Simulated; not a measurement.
# WS2 with Si replacing W: do the settings matter for the field gradients?

This input was run with an electronic-structure code:

```yaml
crystal:
  lattice:
    - [6.36, 0.0, 0.0]
    - [-4.77, 8.261882352, 0.0]
    - [0.0, 0.0, 12.5]
  atoms:
    - { symbol: Si, position: [0.1666666666, 0.2222222222, 0.25] }
    - { symbol: W, position: [0.1666666666, 0.5555555556, 0.25] }
    - { symbol: W, position: [0.1666666666, 0.8888888889, 0.25] }
    - { symbol: W, position: [0.6666666666, 0.2222222222, 0.25] }
    - { symbol: W, position: [0.6666666666, 0.5555555556, 0.25] }
    - { symbol: W, position: [0.6666666666, 0.8888888889, 0.25] }
    - { symbol: W, position: [0.3333333334, 0.1111111111, 0.75] }
    - { symbol: W, position: [0.3333333334, 0.4444444444, 0.75] }
    - { symbol: W, position: [0.3333333334, 0.7777777778, 0.75] }
    - { symbol: W, position: [0.8333333334, 0.1111111111, 0.75] }
    - { symbol: W, position: [0.8333333334, 0.4444444444, 0.75] }
    - { symbol: W, position: [0.8333333334, 0.7777777778, 0.75] }
    - { symbol: S, position: [0.1666666666, 0.2222222222, 0.625] }
    - { symbol: S, position: [0.1666666666, 0.5555555556, 0.625] }
    - { symbol: S, position: [0.1666666666, 0.8888888889, 0.625] }
    - { symbol: S, position: [0.6666666666, 0.2222222222, 0.625] }
    - { symbol: S, position: [0.6666666666, 0.5555555556, 0.625] }
    - { symbol: S, position: [0.6666666666, 0.8888888889, 0.625] }
    - { symbol: S, position: [0.3333333334, 0.1111111111, 0.125] }
    - { symbol: S, position: [0.3333333334, 0.4444444444, 0.125] }
    - { symbol: S, position: [0.3333333334, 0.7777777778, 0.125] }
    - { symbol: S, position: [0.8333333334, 0.1111111111, 0.125] }
    - { symbol: S, position: [0.8333333334, 0.4444444444, 0.125] }
    - { symbol: S, position: [0.8333333334, 0.7777777778, 0.125] }
    - { symbol: S, position: [0.1666666666, 0.2222222222, 0.875] }
    - { symbol: S, position: [0.1666666666, 0.5555555556, 0.875] }
    - { symbol: S, position: [0.1666666666, 0.8888888889, 0.875] }
    - { symbol: S, position: [0.6666666666, 0.2222222222, 0.875] }
    - { symbol: S, position: [0.6666666666, 0.5555555556, 0.875] }
    - { symbol: S, position: [0.6666666666, 0.8888888889, 0.875] }
    - { symbol: S, position: [0.3333333334, 0.1111111111, 0.375] }
    - { symbol: S, position: [0.3333333334, 0.4444444444, 0.375] }
    - { symbol: S, position: [0.3333333334, 0.7777777778, 0.375] }
    - { symbol: S, position: [0.8333333334, 0.1111111111, 0.375] }
    - { symbol: S, position: [0.8333333334, 0.4444444444, 0.375] }
    - { symbol: S, position: [0.8333333334, 0.7777777778, 0.375] }
kpoints:
  mp_grid: { grid: [1, 1, 1] }
scf:
  occupations: { method: methfessel_paxton, width: 0.005 }
  n_extra_bands: 8
hamiltonian:
  xc: pbe
  pseudopotentials: { kind: paw }
output:
  forces: true
  stress: true
  populations: true
  efg: { quadrupole_moments_barn: { S: -0.0694 }, contact_densities: true }
```

It converged. Of its output the block on the nuclei alone is shown, without the SCF iterations, energies, forces and stress (one atom of each set, the first 14 sets):

```
--- PAW observables at the nuclei: V_zz in 10²¹ V/m², potentials from the cell's mean, atoms counted from 1 ---
  atom   1  Si V_zz =    -1.686778   η = 0.6346   by run symmetry: allowed
            electrostatic potential = -1361.484584 V   contact ρ = 12810.630284 e/Å³
  atom   2  W  V_zz =   -15.898087   η = 0.6402   by run symmetry: allowed
            electrostatic potential = -14805.162965 V   contact ρ = 8821959.179528 e/Å³
  atom   3  W  V_zz =   +17.443710   η = 0.5852   by run symmetry: allowed
            electrostatic potential = -14804.979541 V   contact ρ = 8821958.679801 e/Å³
  atom   4  W  V_zz =   +18.682166   η = 0.6051   by run symmetry: allowed
            electrostatic potential = -14805.711498 V   contact ρ = 8821978.620844 e/Å³
  atom   5  W  V_zz =   -11.131928   η = 0.7962   by run symmetry: allowed
            electrostatic potential = -14805.243080 V   contact ρ = 8821969.469245 e/Å³
  atom   6  W  V_zz =   +14.416238   η = 0.1959   by run symmetry: allowed
            electrostatic potential = -14804.984048 V   contact ρ = 8821970.441601 e/Å³
  atom   7  W  V_zz =   -13.300890   η = 0.4216   by run symmetry: allowed
            electrostatic potential = -14804.808451 V   contact ρ = 8821964.995696 e/Å³
  atom   8  W  V_zz =   -12.476858   η = 0.4412   by run symmetry: allowed
            electrostatic potential = -14804.787359 V   contact ρ = 8821966.549992 e/Å³
  atom   9  W  V_zz =   -13.695871   η = 0.2966   by run symmetry: allowed
            electrostatic potential = -14804.825743 V   contact ρ = 8821962.618771 e/Å³
  atom  10  W  V_zz =   -13.498748   η = 0.3610   by run symmetry: allowed
            electrostatic potential = -14804.816777 V   contact ρ = 8821964.120641 e/Å³
  atom  11  W  V_zz =   -12.421227   η = 0.4004   by run symmetry: allowed
            electrostatic potential = -14804.785375 V   contact ρ = 8821964.099429 e/Å³
  atom  12  W  V_zz =   -12.590738   η = 0.4268   by run symmetry: allowed
            electrostatic potential = -14804.790366 V   contact ρ = 8821963.079641 e/Å³
  atom  13  S  V_zz =    -6.499547   η = 0.3503   by run symmetry: allowed   C_q = +10.9068 MHz
            electrostatic potential = -1637.478757 V   contact ρ = 19770.382577 e/Å³
  atom  14  S  V_zz =    -6.290140   η = 0.3817   by run symmetry: allowed   C_q = +10.5554 MHz
            electrostatic potential = -1637.435638 V   contact ρ = 19769.999073 e/Å³
```

Q: Can these gradients be trusted, and how do they compare with a run on standard settings?

A: Not as converged values. Against the standard input the change is `scf.occupations.method`: fermi_dirac → methfessel_paxton; `scf.occupations.width`: 0.01 → 0.005; `scf.n_extra_bands`: not typed → 8; `kpoints.mp_grid.grid`: [4, 3, 2] → [1, 1, 1]. A site carries the number of its first atom; V_zz in 10²¹ V/m².

```json
{"site": "Si", "atom": "1", "V_zz standard": "-1.66", "η standard": "0.15", "V_zz here": "-1.69", "η here": "0.63"}
{"site": "W2", "atom": "2", "V_zz standard": "-22.7", "η standard": "0.29", "V_zz here": "-15.90", "η here": "0.64"}
{"site": "W3", "atom": "3", "V_zz standard": "-22.1", "η standard": "0.13", "V_zz here": "17.44", "η here": "0.59"}
{"site": "W4", "atom": "4", "V_zz standard": "-22.5", "η standard": "0.29", "V_zz here": "18.68", "η here": "0.61"}
{"site": "W5", "atom": "5", "V_zz standard": "-21.7", "η standard": "0.33", "V_zz here": "-11.13", "η here": "0.80"}
{"site": "W6", "atom": "6", "V_zz standard": "-20.2", "η standard": "0.29", "V_zz here": "14.42", "η here": "0.20"}
{"site": "W8", "atom": "8", "V_zz standard": "-17.83", "η standard": "0.01", "V_zz here": "-12.48", "η here": "0.44"}
{"site": "W9", "atom": "9", "V_zz standard": "-17.81", "η standard": "0.01", "V_zz here": "-13.70", "η here": "0.30"}
{"site": "S19", "atom": "19", "V_zz standard": "-3.35", "η standard": "0.23", "V_zz here": "4.69", "η here": "0.78"}
{"site": "S20", "atom": "20", "V_zz standard": "-3.57", "η standard": "0.23", "V_zz here": "-5.54", "η here": "0.35"}
{"site": "S22", "atom": "22", "V_zz standard": "-3.20", "η standard": "0.22", "V_zz here": "4.48", "η here": "0.78"}
{"site": "S23", "atom": "23", "V_zz standard": "-5.16", "η standard": "0.01", "V_zz here": "-5.94", "η here": "0.48"}
```

The largest change of V_zz along a kept axis is on W5, from -21.7 to -11.13. In per cent, |V_zz| changes by -49 to -23 on W, +15 to +55 on S (all sites that start above 2, bar those whose gradient vanishes or changes sign or whose main axis turns by over 40°). Where |V_zz| stays above 0.1 and the axes keep their order, η moves most on S23, from 0.01 to 0.48. On W4, W3, W6, S19, S22, Si the largest principal value lies along another axis in the second run, so the two V_zz can't be compared directly. The table leaves out 12 of the 24 sites, with |V_zz| up to 17.93; their tensors move by 5.17 at most along any direction. The statements above cover all sites. The changed run opens a gap. SCF iterations: 16 and 13. In the changed run the k-mesh is coarser than the standard one, so its values aren't converged ones.

On the reference run: The run isn't spin-polarised, and a state with spin may lie lower. The defect repeats with the cell of 36 atoms, so it feels its images: sites between two images don't show the values beside a lone defect, and zeros or small values of η there can come from the images' arrangement. S and W carry a gradient in the pure host already, so the values there aren't the defect's effect alone. The shape of the repeated cell lowers the symmetry of the defect's site from -6m2 to m, so η and the spread among like neighbours partly reflect the cell. The defect cell has no gap above 0.1 eV on its mesh, so the values can hang on the smearing and the k-mesh. Without spin–orbit coupling the gradients at and beside W can be off by some per cent, at some sites by far more. The neighbours have not yet relaxed around the defect (largest force 1.1 eV/Å), and relaxing can change the values around it severalfold.

Of two timed runs behind this (inputs of 36 atoms), the shorter took 7.8 s of wall time and the longer 1.8 min, on 4 threads of Arm Neoverse V1. Launch command: `dft run input.yaml --threads 4 --pin off --max-ram 8192MiB --backend cpu --events-out ev --progress --plain --runs-dir out`. The machines were shared with other jobs. The program was a development build.
